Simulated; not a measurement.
The system is EuAl2Ge2.

```
CELL_PARAMETERS angstrom
4.21400 0.00000 0.00000
-2.10700 3.64943 0.00000
0.00000 0.00000 7.32000
ATOMIC_POSITIONS crystal
Eu 0.00000 0.00000 0.00000
Ge 0.66667 0.33333 0.73160
Ge 0.33333 0.66667 0.26840
Al 0.66667 0.33333 0.36170
Al 0.33333 0.66667 0.63830
```

```yaml
Program: an electronic-structure code
Task: relaxation of cell and atoms
Functional: BLYP
Dispersion: D3(BJ)
Potentials_or_basis: built-in PAW
Cutoff: "420 eV (not typed: the program's choice for these potentials)"
k_mesh: 7 × 7 × 4
Occupations: fermi-dirac, width 0.05 eV
Spin: collinear spin, ferromagnetic start
Starting_moments: "[7.0, 0.0, 0.0, 0.0, 0.0] μB"
```

At the start: volume 22.51 Å³/atom.

Task: Where does the relaxation end?

Result: It ends after 5 steps and the volume is 21.40 Å³/atom (-4.9 %); space group P-3m1 (No. 164, to 0.05 Å); moment 6.84 μB per cell.

Step by step:
```tsv
step	energy change (eV)	largest force (eV/Å)	volume (Å³)
1	0.0000	0.3456	112.57
2	-0.0945	0.0386	105.89
3	-0.0967	0.0148	107.11
4	-0.0968	0.0041	107.01
5	-0.0949	0.0042	107.01
```

Final structure:
```
Eu Ge Al
1.0
     4.19640    0.00000    0.00000
    -2.09820    3.63419    0.00000
     0.00000    0.00000    7.01688
Eu Ge Al
1 2 2
Direct
  0.00000 0.00000 0.00000
  0.66667 0.33333 0.73660
  0.33333 0.66667 0.26340
  0.66667 0.33333 0.36781
  0.33333 0.66667 0.63219
```

Caveat: the plane-wave basis is chosen anew once the cell has moved, so the energies of steps on either side of that aren't comparable; without U or exact exchange the f levels are misplaced, which can close gaps and shift moments and volumes; the PAW data sets come from PBE, with cores solved anew for the run's functional, which leaves a small shift of forces and pressure.

The BLYP+D3(BJ) cell relaxation behind this (5 atoms in its input) took 22 s (wall time) on 2 threads of Intel Xeon 6975P-C (Granite Rapids), with a peak memory of 0.57 GiB. Command: `dft run input.yaml --threads 2 --pin off --max-ram 5632MiB --backend cpu --events-out ev --progress --plain --runs-dir out`. The host was shared, and the program was a development build.
